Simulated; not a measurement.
Input and command of a calculation (plane waves; scalar-relativistic PAW potentials unless the input names others):

```yaml
crystal:
  lattice:
    - [3.0605, 1.7669804989, 5.8333333333]
    - [-3.0605, 1.7669804989, 5.8333333333]
    - [0.0, -3.5339609977, 5.8333333333]
  atoms:
    - { symbol: Ti, position: [0.3334201019, 0.3334201019, 0.3334201019], spin: 0.83 }
    - { symbol: Ti, position: [0.6665798981, 0.6665798981, 0.6665798981], spin: 0.83 }
    - { symbol: Cl, position: [0.4295270014, 0.7289044301, 0.0786136824] }
    - { symbol: Cl, position: [0.0786136824, 0.4295270014, 0.7289044301] }
    - { symbol: Cl, position: [0.7289044301, 0.0786136824, 0.4295270014] }
    - { symbol: Cl, position: [0.5704729986, 0.2710955699, 0.9213863176] }
    - { symbol: Cl, position: [0.9213863176, 0.5704729986, 0.2710955699] }
    - { symbol: Cl, position: [0.2710955699, 0.9213863176, 0.5704729986] }
basis:
  ecutwfc: 420
kpoints:
  mp_grid: { grid: [6, 6, 6] }
hamiltonian:
  xc: pbe
  dispersion: d3bj
  pseudopotentials: { kind: nc }
scf:
  occupations: { method: gaussian, width: 0.1 }
  max_iter: 50
output:
  forces: true
  eigenvalues: true
  stress: true
magnetization:
  spin_polarized: true
  spin_orbit: true
```

```bash
dft run input.yaml --threads 2 --pin off --max-ram 5120MiB --backend cpu --events-out ev --progress --plain --runs-dir out
```

**Question.** What will the program do with this input?

**Answer.** The program refuses it, because of spin-orbit coupling on scalar files and without noncollinear: true (magnetization: {"spin_polarized": true} → {"spin_polarized": true, "spin_orbit": true}; hamiltonian.pseudopotentials: not typed → {"kind": "nc"}). With the sound run's settings it is accepted.

Abridged log:
```
Error: 2 input errors — fix all and re-run
  1. inconsistent input (magnetization.spin_orbit, magnetization.noncollinear): true requires noncollinear: true — spin–orbit coupling acts on 2-spinor wavefunctions; set both flags
  2. inconsistent input (magnetization.spin_orbit, hamiltonian.pseudopotentials.kind): true requires a fully-relativistic hamiltonian.pseudopotentials.kind (nc_fr or paw_fr), or kind: all_electron without datasets and paw, which then solves Dirac's equation on LAPW. paw_fr resolves this project's PAW files (source: dft) by j as it reads them
```